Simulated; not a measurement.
The system is CaSb2.

```
CELL_PARAMETERS angstrom
4.69673 0.00000 0.00000
0.00000 4.27080 0.00000
-2.02930 0.00000 8.76930
ATOMIC_POSITIONS crystal
Sb 0.95001 0.75000 0.38303
Sb 0.04999 0.25000 0.61697
Sb 0.19961 0.75000 0.98053
Sb 0.80039 0.25000 0.01947
Ca 0.59071 0.75000 0.71222
Ca 0.40929 0.25000 0.28778
```

The cell is a database's computed one.

| Quantity | Value |
| --- | --- |
| Program | unnamed code |
| Task | relaxation of cell and atoms |
| Functional | PBEsol |
| Dispersion | D3(BJ)-ATM |
| Potentials or basis | built-in PAW |
| Cutoff | 420 eV (not typed: the program's choice for these potentials) |
| k mesh | 6 × 6 × 3 |
| Occupations | fermi-dirac, width 0.05 eV |
| Spin | no spin polarisation |

At the start: volume 29.32 Å³/atom.

Problem. How do energy, volume and symmetry change on relaxing?

Solution. It ends after 7 steps and the volume is 25.69 Å³/atom (-12.4 %); space group Cmcm (No. 63, to 0.05 Å).

The path:
```csv
step,energy change (eV),largest force (eV/Å),volume (Å³)
1,0.0000,0.2688,175.90
2,-0.3192,0.3296,156.74
3,-0.3816,0.1747,154.14
4,-0.3997,0.0876,153.45
5,-0.4012,0.0554,154.40
6,-0.4020,0.0058,154.14
7,-0.3987,0.0059,154.14
```

Final structure:
```
Sb Ca
1.0
     4.47155    0.00000   -0.08135
     0.00000    4.23340    0.00000
    -2.08389    0.00000    8.18059
Sb Ca
4 2
Direct
  0.93521 0.75000 0.37352
  0.06479 0.25000 0.62648
  0.24414 0.75000 0.98837
  0.75586 0.25000 0.01163
  0.60134 0.75000 0.70143
  0.39866 0.25000 0.29857
```

Caveat: the plane-wave basis is chosen anew once the cell has moved, so the energies of steps on either side of that aren't comparable; pairwise dispersion overbinds metals, which lowers pressure and volume; the PAW data sets come from PBE, with cores solved anew for the run's functional, which leaves a small shift of forces and pressure.

Timing: a run of the calculation behind this (6 atoms in its input) took 2.4 min of wall time on one thread of Intel Xeon at 2.3 GHz, with a peak memory of 0.61 GiB. Launch command: `dft run input.yaml --threads 1 --pin off --max-ram 3584MiB --backend cpu --events-out ev --progress --plain --runs-dir out`. The host was shared, so the time is rough. The program was a development build.
